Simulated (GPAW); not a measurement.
# GaN (P6_3mc) in GPAW: relaxation of cell and atoms with MS2

Aim: the relaxation of cell and atoms of GaN with MS2.

All numbers are computed with GPAW 26.7.0; they aren't measurements. Logs are shortened: lines on timing, memory, paths and dates and some standing lists are left out, and cuts for length are marked. The log counts tension as positive stress, the text compression.

### 1 Starting point

Symmetry: P6_3mc, No. 186, hexagonal system. Conventional cell: a = 3.180 Å, b = 3.180 Å, c = 5.166 Å, α = 90.00°, β = 90.00°, γ = 120.00°. Ga (site symmetry 3m) has 4 N at 1.94 to 1.95 Å as nearest neighbours. N (site symmetry 3m) is surrounded by 4 Ga at 1.94 to 1.95 Å.

### 2 Relaxation of cell and atoms, MS2

Contents of run.py:

```python
from ase.filters import FrechetCellFilter
from ase.io import read, write
from ase.optimize import BFGS
from gpaw import GPAW, PW

atoms = read('GaN.cif')

calc = GPAW(mode=PW(800),
            xc='MGGA_X_MS2+GGA_C_REGTPSS',
            kpts={'size': (7, 7, 4), 'gamma': True},
            occupations={'name': 'fermi-dirac', 'width': 0.05},
            nbands=18,
            convergence={'density': 1e-06, 'energy': 1e-06, 'eigenstates': 1e-10},
            maxiter=150,
            txt='gpaw.txt')
atoms.calc = calc
opt = BFGS(FrechetCellFilter(atoms), trajectory='relax.traj', logfile='-')
done = opt.run(fmax=0.01, steps=40)
calc.write('gs.gpw')
write('result.traj', atoms)
print('Converged:', done)
print('Cell:', atoms.cell.cellpar().round(4))
print('Volume:', round(atoms.get_volume(), 4))
print(atoms.get_scaled_positions().round(5))
```

Contents of GaN.cif:

```cif
data_GaN
_cell_length_a 3.18000000
_cell_length_b 3.18000000
_cell_length_c 5.16600000
_cell_angle_alpha 90.00000000
_cell_angle_beta 90.00000000
_cell_angle_gamma 120.00000000
_space_group_name_H-M_alt 'P6_3mc'
_space_group_name_Hall 'P 6c -2c'
_space_group_IT_number 186
loop_
_space_group_symop_operation_xyz
'x,y,z'
'x-y,x,z+1/2'
'-y,x-y,z'
'-x,-y,z+1/2'
'-x+y,-x,z'
'y,-x+y,z+1/2'
'y,x,z+1/2'
'x,x-y,z'
'x-y,-y,z+1/2'
'-y,-x,z'
'-x,-x+y,z+1/2'
'-x+y,y,z'
loop_
_atom_site_label
_atom_site_type_symbol
_atom_site_symmetry_multiplicity
_atom_site_Wyckoff_symbol
_atom_site_fract_x
_atom_site_fract_y
_atom_site_fract_z
_atom_site_occupancy
Ga1 Ga 2 b 0.6666666667 0.3333333333 0.5000000000 1
N1 N 2 b 0.6666666667 0.3333333333 0.8750000000 1
```

Potentials or basis: GPAW PAW data sets (gpaw-data 1.2.1), pw.

Launch:

```console
$ OMP_NUM_THREADS=1 python run.py
```

gpaw.txt:

```text
__  _  _
 | _ |_)|_||  |
 |__||  | ||/\| - 26.7.0

Input parameters:
  mode=PW(ecut=800.0),
  convergence={'density': 1e-06, 'energy': 1e-06, 'eigenstates': 1e-10},
  kpts=MonkhorstPack(size=(7, 7, 4), gamma=True),
  maxiter=150,
  nbands=18,
  occupations=Occupations(name='fermi-dirac', width=0.05),
  xc=XC(name='MGGA_X_MS2+GGA_C_REGTPSS')

Diagonalizing LCAO Hamiltonian
Converting LCAO to pw mode

           N

           Ga
        N

        Ga

Atoms  # Å, Bohr magnetons
|   | symbol |        x |        y |        z |    initial magnetic moments |
|---|--------|----------|----------|----------|-----------------------------|
| 0 |     Ga | 1.590000 | 0.917987 | 2.583000 | ( 0.0000,  0.0000,  0.0000) |
| 1 |     Ga | 0.000000 | 1.835974 | 0.000000 | ( 0.0000,  0.0000,  0.0000) |
| 2 |      N | 1.590000 | 0.917987 | 4.520250 | ( 0.0000,  0.0000,  0.0000) |
| 3 |      N | 0.000000 | 1.835974 | 1.937250 | ( 0.0000,  0.0000,  0.0000) |

Unit cell  # Å
| periodic |         x |        y |        z |  lengths |     angles |
|----------|-----------|----------|----------|----------|------------|
|      yes |  3.180000 | 0.000000 | 0.000000 | 3.180000 |  90.000000 |
|      yes | -1.590000 | 2.753961 | 0.000000 | 3.180000 |  90.000000 |
|      yes |  0.000000 | 0.000000 | 5.166000 | 5.166000 | 120.000000 |

Number of symmetries: 6
Symmetry operations  # r_c * U_cc + t_c -> r_c
|   | kind |            matrix            |
|---|------|------------------------------|
| 0 |  σ   |  1, 1, 0,  0,-1, 0,  0, 0, 1 |
| 1 |  E   |  1, 0, 0,  0, 1, 0,  0, 0, 1 |
| 2 |  C3  |  0, 1, 0, -1,-1, 0,  0, 0, 1 |
| 3 |  σ   |  0,-1, 0, -1, 0, 0,  0, 0, 1 |
| 4 |  σ   | -1, 0, 0,  1, 1, 0,  0, 0, 1 |
| 5 |  C3  | -1,-1, 0,  1, 0, 0,  0, 0, 1 |
[... 190 lines left out ...]
Gap: 2.089 eV
Transition (v -> c):
  (s=0, k=0, n=7, [0.00, 0.00, 0.00]) -> (s=0, k=0, n=8, [0.00, 0.00, 0.00])
No difference between direct/indirect transitions

Stress tensor  # eV/Ang^3
|         x |         y |         z |
|-----------|-----------|-----------|
| -0.057205 |  0.000000 |  0.000000 |
|  0.000000 | -0.057205 |  0.000000 |
|  0.000000 |  0.000000 | -0.070454 |

Forces  # eV/Ang
|        x |       y |        z |
|----------|---------|----------|
| -0.00000 | 0.00000 | -0.18480 |  # Ga   0
|  0.00000 | 0.00000 | -0.18983 |  # Ga   1
|  0.00000 | 0.00000 |  0.20508 |  # N    2
|  0.00000 | 0.00000 |  0.16762 |  # N    3

Interpolating wave functions to new cell

           N

           Ga
        N

        Ga

Atoms  # Å, Bohr magnetons
|   | symbol |        x |        y |         z |    initial magnetic moments |
|---|--------|----------|----------|-----------|-----------------------------|
| 0 |     Ga | 1.593678 | 0.920111 |  2.587714 | ( 0.0000,  0.0000,  0.0000) |
| 1 |     Ga | 0.000000 | 1.840221 | -0.002720 | ( 0.0000,  0.0000,  0.0000) |
| 2 |      N | 1.593678 | 0.920111 |  4.536071 | ( 0.0000,  0.0000,  0.0000) |
| 3 |      N | 0.000000 | 1.840221 |  1.945173 | ( 0.0000,  0.0000,  0.0000) |

Unit cell  # Å
| periodic |         x |         y |         z |  lengths |     angles |
|----------|-----------|-----------|-----------|----------|------------|
|      yes |  3.187357 | -0.000000 | -0.000000 | 3.187357 |  90.000000 |
|      yes | -1.593678 |  2.760332 | -0.000000 | 3.187357 |  90.000000 |
|      yes |  0.000000 | -0.000000 |  5.180723 | 5.180723 | 120.000000 |

Number of symmetries: 6
Symmetry operations  # r_c * U_cc + t_c -> r_c
|   | kind |            matrix            |
|---|------|------------------------------|
| 0 |  σ   |  1, 1, 0,  0,-1, 0,  0, 0, 1 |
| 1 |  E   |  1, 0, 0,  0, 1, 0,  0, 0, 1 |
| 2 |  C3  |  0, 1, 0, -1,-1, 0,  0, 0, 1 |
| 3 |  σ   |  0,-1, 0, -1, 0, 0,  0, 0, 1 |
| 4 |  σ   | -1, 0, 0,  1, 1, 0,  0, 0, 1 |
| 5 |  C3  | -1,-1, 0,  1, 0, 0,  0, 0, 1 |
[... 191 lines left out ...]
Gap: 2.043 eV
Transition (v -> c):
  (s=0, k=0, n=7, [0.00, 0.00, 0.00]) -> (s=0, k=0, n=8, [0.00, 0.00, 0.00])
No difference between direct/indirect transitions

Stress tensor  # eV/Ang^3
|         x |         y |         z |
|-----------|-----------|-----------|
| -0.048388 |  0.000000 |  0.000000 |
|  0.000000 | -0.048388 | -0.000000 |
|  0.000000 | -0.000000 | -0.053668 |

Forces  # eV/Ang
|        x |        y |        z |
|----------|----------|----------|
| -0.00000 |  0.00000 | -0.08411 |  # Ga   0
|  0.00000 |  0.00000 | -0.08976 |  # Ga   1
| -0.00000 |  0.00000 |  0.09823 |  # N    2
| -0.00000 | -0.00000 |  0.07385 |  # N    3

Interpolating wave functions to new cell

           N

        N  Ga

        Ga

Atoms  # Å, Bohr magnetons
|   | symbol |        x |        y |         z |    initial magnetic moments |
|---|--------|----------|----------|-----------|-----------------------------|
| 0 |     Ga | 1.609270 | 0.929113 |  2.609645 | ( 0.0000,  0.0000,  0.0000) |
| 1 |     Ga | 0.000000 | 1.858225 | -0.009495 | ( 0.0000,  0.0000,  0.0000) |
| 2 |      N | 1.609270 | 0.929113 |  4.593011 | ( 0.0000,  0.0000,  0.0000) |
| 3 |      N | 0.000000 | 1.858225 |  1.972019 | ( 0.0000,  0.0000,  0.0000) |

Unit cell  # Å
| periodic |         x |        y |        z |  lengths |     angles |
|----------|-----------|----------|----------|----------|------------|
|      yes |  3.218540 | 0.000000 | 0.000000 | 3.218540 |  90.000000 |
|      yes | -1.609270 | 2.787338 | 0.000000 | 3.218540 |  90.000000 |
|      yes | -0.000000 | 0.000000 | 5.237335 | 5.237335 | 120.000000 |

Number of symmetries: 6
Symmetry operations  # r_c * U_cc + t_c -> r_c
|   | kind |            matrix            |
|---|------|------------------------------|
| 0 |  σ   |  1, 1, 0,  0,-1, 0,  0, 0, 1 |
| 1 |  E   |  1, 0, 0,  0, 1, 0,  0, 0, 1 |
| 2 |  C3  |  0, 1, 0, -1,-1, 0,  0, 0, 1 |
| 3 |  σ   |  0,-1, 0, -1, 0, 0,  0, 0, 1 |
| 4 |  σ   | -1, 0, 0,  1, 1, 0,  0, 0, 1 |
| 5 |  C3  | -1,-1, 0,  1, 0, 0,  0, 0, 1 |
[... 192 lines left out ...]
Gap: 1.837 eV
Transition (v -> c):
  (s=0, k=0, n=7, [0.00, 0.00, 0.00]) -> (s=0, k=0, n=8, [0.00, 0.00, 0.00])
No difference between direct/indirect transitions

Stress tensor  # eV/Ang^3
|         x |         y |         z |
|-----------|-----------|-----------|
| -0.010687 |  0.000000 |  0.000000 |
|  0.000000 | -0.010687 |  0.000000 |
|  0.000000 |  0.000000 | -0.001255 |

Forces  # eV/Ang
|        x |        y |        z |
|----------|----------|----------|
| -0.00000 | -0.00000 |  0.11643 |  # Ga   0
| -0.00000 |  0.00000 |  0.11743 |  # Ga   1
|  0.00000 | -0.00000 | -0.12366 |  # N    2
| -0.00000 |  0.00000 | -0.11158 |  # N    3

Interpolating wave functions to new cell

           N

        N  Ga

        Ga

Atoms  # Å, Bohr magnetons
|   | symbol |        x |        y |         z |    initial magnetic moments |
|---|--------|----------|----------|-----------|-----------------------------|
| 0 |     Ga | 1.611747 | 0.930542 |  2.613993 | ( 0.0000,  0.0000,  0.0000) |
| 1 |     Ga | 0.000000 | 1.861085 | -0.008449 | ( 0.0000,  0.0000,  0.0000) |
| 2 |      N | 1.611747 | 0.930542 |  4.597678 | ( 0.0000,  0.0000,  0.0000) |
| 3 |      N | 0.000000 | 1.861085 |  1.973397 | ( 0.0000,  0.0000,  0.0000) |

Unit cell  # Å
| periodic |         x |        y |         z |  lengths |     angles |
|----------|-----------|----------|-----------|----------|------------|
|      yes |  3.223493 | 0.000000 | -0.000000 | 3.223493 |  90.000000 |
|      yes | -1.611747 | 2.791627 | -0.000000 | 3.223493 |  90.000000 |
|      yes | -0.000000 | 0.000000 |  5.243892 | 5.243892 | 120.000000 |

Number of symmetries: 6
Symmetry operations  # r_c * U_cc + t_c -> r_c
|   | kind |            matrix            |
|---|------|------------------------------|
| 0 |  σ   |  1, 1, 0,  0,-1, 0,  0, 0, 1 |
| 1 |  E   |  1, 0, 0,  0, 1, 0,  0, 0, 1 |
| 2 |  C3  |  0, 1, 0, -1,-1, 0,  0, 0, 1 |
| 3 |  σ   |  0,-1, 0, -1, 0, 0,  0, 0, 1 |
| 4 |  σ   | -1, 0, 0,  1, 1, 0,  0, 0, 1 |
| 5 |  C3  | -1,-1, 0,  1, 0, 0,  0, 0, 1 |
[... 192 lines left out ...]
Gap: 1.809 eV
Transition (v -> c):
  (s=0, k=0, n=7, [0.00, 0.00, 0.00]) -> (s=0, k=0, n=8, [0.00, 0.00, 0.00])
No difference between direct/indirect transitions

Stress tensor  # eV/Ang^3
|         x |         y |         z |
|-----------|-----------|-----------|
| -0.003977 |  0.000000 |  0.000000 |
|  0.000000 | -0.003977 | -0.000000 |
|  0.000000 | -0.000000 |  0.002566 |

Forces  # eV/Ang
|        x |        y |        z |
|----------|----------|----------|
|  0.00000 |  0.00000 |  0.07948 |  # Ga   0
| -0.00000 |  0.00000 |  0.08106 |  # Ga   1
|  0.00000 | -0.00000 | -0.08642 |  # N    2
| -0.00000 |  0.00000 | -0.07524 |  # N    3

Interpolating wave functions to new cell

           N

        N  Ga

        Ga

Atoms  # Å, Bohr magnetons
|   | symbol |        x |        y |         z |    initial magnetic moments |
|---|--------|----------|----------|-----------|-----------------------------|
| 0 |     Ga | 1.612914 | 0.931216 |  2.616541 | ( 0.0000,  0.0000,  0.0000) |
| 1 |     Ga | 0.000000 | 1.862433 | -0.006628 | ( 0.0000,  0.0000,  0.0000) |
| 2 |      N | 1.612914 | 0.931216 |  4.597067 | ( 0.0000,  0.0000,  0.0000) |
| 3 |      N | 0.000000 | 1.862433 |  1.972243 | ( 0.0000,  0.0000,  0.0000) |

Unit cell  # Å
| periodic |         x |         y |         z |  lengths |     angles |
|----------|-----------|-----------|-----------|----------|------------|
|      yes |  3.225828 | -0.000000 | -0.000000 | 3.225828 |  90.000000 |
|      yes | -1.612914 |  2.793649 | -0.000000 | 3.225828 |  90.000000 |
|      yes | -0.000000 |  0.000000 |  5.245399 | 5.245399 | 120.000000 |

Number of symmetries: 6
Symmetry operations  # r_c * U_cc + t_c -> r_c
|   | kind |            matrix            |
|---|------|------------------------------|
| 0 |  σ   |  1, 1, 0,  0,-1, 0,  0, 0, 1 |
| 1 |  E   |  1, 0, 0,  0, 1, 0,  0, 0, 1 |
| 2 |  C3  |  0, 1, 0, -1,-1, 0,  0, 0, 1 |
| 3 |  σ   |  0,-1, 0, -1, 0, 0,  0, 0, 1 |
| 4 |  σ   | -1, 0, 0,  1, 1, 0,  0, 0, 1 |
| 5 |  C3  | -1,-1, 0,  1, 0, 0,  0, 0, 1 |
[... 192 lines left out ...]
Gap: 1.794 eV
Transition (v -> c):
  (s=0, k=0, n=7, [0.00, 0.00, 0.00]) -> (s=0, k=0, n=8, [0.00, 0.00, 0.00])
No difference between direct/indirect transitions

Stress tensor  # eV/Ang^3
|         x |         y |         z |
|-----------|-----------|-----------|
| -0.000301 |  0.000000 | -0.000000 |
|  0.000000 | -0.000301 | -0.000000 |
| -0.000000 | -0.000000 |  0.002038 |

Forces  # eV/Ang
|        x |        y |        z |
|----------|----------|----------|
|  0.00000 |  0.00000 |  0.02378 |  # Ga   0
| -0.00000 |  0.00000 |  0.02490 |  # Ga   1
|  0.00000 | -0.00000 | -0.02796 |  # N    2
| -0.00000 |  0.00000 | -0.02167 |  # N    3

Interpolating wave functions to new cell

           N

        N  Ga

        Ga

Atoms  # Å, Bohr magnetons
|   | symbol |        x |        y |         z |    initial magnetic moments |
|---|--------|----------|----------|-----------|-----------------------------|
| 0 |     Ga | 1.612924 | 0.931222 |  2.616787 | ( 0.0000,  0.0000,  0.0000) |
| 1 |     Ga | 0.000000 | 1.862444 | -0.005879 | ( 0.0000,  0.0000,  0.0000) |
| 2 |      N | 1.612924 | 0.931222 |  4.595411 | ( 0.0000,  0.0000,  0.0000) |
| 3 |      N | 0.000000 | 1.862444 |  1.971221 | ( 0.0000,  0.0000,  0.0000) |

Unit cell  # Å
| periodic |         x |        y |         z |  lengths |     angles |
|----------|-----------|----------|-----------|----------|------------|
|      yes |  3.225848 | 0.000000 |  0.000000 | 3.225848 |  90.000000 |
|      yes | -1.612924 | 2.793666 | -0.000000 | 3.225848 |  90.000000 |
|      yes | -0.000000 | 0.000000 |  5.244450 | 5.244450 | 120.000000 |

Number of symmetries: 6
Symmetry operations  # r_c * U_cc + t_c -> r_c
|   | kind |            matrix            |
|---|------|------------------------------|
| 0 |  σ   |  1, 1, 0,  0,-1, 0,  0, 0, 1 |
| 1 |  E   |  1, 0, 0,  0, 1, 0,  0, 0, 1 |
| 2 |  C3  |  0, 1, 0, -1,-1, 0,  0, 0, 1 |
| 3 |  σ   |  0,-1, 0, -1, 0, 0,  0, 0, 1 |
| 4 |  σ   | -1, 0, 0,  1, 1, 0,  0, 0, 1 |
| 5 |  C3  | -1,-1, 0,  1, 0, 0,  0, 0, 1 |
[... 192 lines left out ...]
Gap: 1.793 eV
Transition (v -> c):
  (s=0, k=0, n=7, [0.00, 0.00, 0.00]) -> (s=0, k=0, n=8, [0.00, 0.00, 0.00])
No difference between direct/indirect transitions

Stress tensor  # eV/Ang^3
|         x |        y |        z |
|-----------|----------|----------|
|  0.000063 | 0.000000 | 0.000000 |
| -0.000000 | 0.000063 | 0.000000 |
|  0.000000 | 0.000000 | 0.000692 |

Forces  # eV/Ang
|        x |       y |        z |
|----------|---------|----------|
|  0.00000 | 0.00000 |  0.00109 |  # Ga   0
| -0.00000 | 0.00000 |  0.00174 |  # Ga   1
|  0.00000 | 0.00000 | -0.00321 |  # N    2
| -0.00000 | 0.00000 | -0.00055 |  # N    3

# Writing to gs.gpw (mode='')
```

It took 13 min on 1 thread of Arm Neoverse V1, shared host; peak memory 0.5 GiB.

What came out:

| Property | Result |
| --- | --- |
| Free energy | -29.9938 eV |
| Relaxed volume | 11.82 Å³/atom |
| Relaxed cell | a = 3.226 Å, b = 3.226 Å, c = 5.244 Å, α = 90.00°, β = 90.00°, γ = 120.00° |
| Space group after relaxing (to 0.05 Å) | P6_3mc (No. 186) |
| Energy gained by relaxing | 17.3 meV/atom |
| Ionic steps | 6 |
| Pressure after relaxing | 0.0 GPa |
| Largest force after relaxing | 0.003 eV/Å |
| Band gap on the k mesh | 1.79 eV, direct |

Forces in eV/Å, atoms in the order of the input:
```
Ga   0.000  0.000  0.001
Ga   0.000  0.000  0.002
N    0.000  0.000 -0.003
N    0.000  0.000 -0.001
```

Stress tensor (GPa, compression positive):
```
-0.01  0.00  0.00
 0.00 -0.01  0.00
 0.00  0.00 -0.11
```

The path:
```csv
step,energy change (eV),largest force (eV/Å),pressure (GPa),volume (Å³)
1,0.0000,0.2051,9.87,45.24
2,-0.0222,0.0982,8.03,45.58
3,-0.0669,0.1237,1.21,46.98
4,-0.0684,0.0864,0.29,47.19
5,-0.0692,0.0280,-0.08,47.27
6,-0.0693,0.0032,-0.04,47.26
```

Final structure:
```xyz
4
Lattice="3.2258 0.0000 0.0000 -1.6129 2.7937 0.0000 0.0000 0.0000 5.2444" Properties=species:S:1:pos:R:3 pbc="T T T"
Ga    1.6129    0.9312    2.6168
Ga    0.0000    1.8624   -0.0059
N     1.6129    0.9312    4.5954
N     0.0000    1.8624    1.9712
```

Levels at points of the mesh, in eV from the valence-band top:
| k point | band 5 | band 6 | band 7 | band 8 | band 9 | band 10 | band 11 | band 12 |
| --- | --- | --- | --- | --- | --- | --- | --- | --- |
| (0.00, 0.00, 0.00) | -1.01 | -0.02 | 0.00 | 0.00 | 1.79 | 4.33 | 9.43 | 10.11 |
| (0.00, 0.00, 0.50) | -0.52 | -0.52 | -0.52 | -0.52 | 4.29 | 4.29 | 8.69 | 8.71 |

Caveat: the data sets keep Ga 3d, Li 1s and Be 1s frozen, and some such compounds lay over 1.5 % in volume off other programs; the real-space grid changes only in steps as the cell moves; the PAW data sets were made with another functional, which shifts forces and pressure a little.
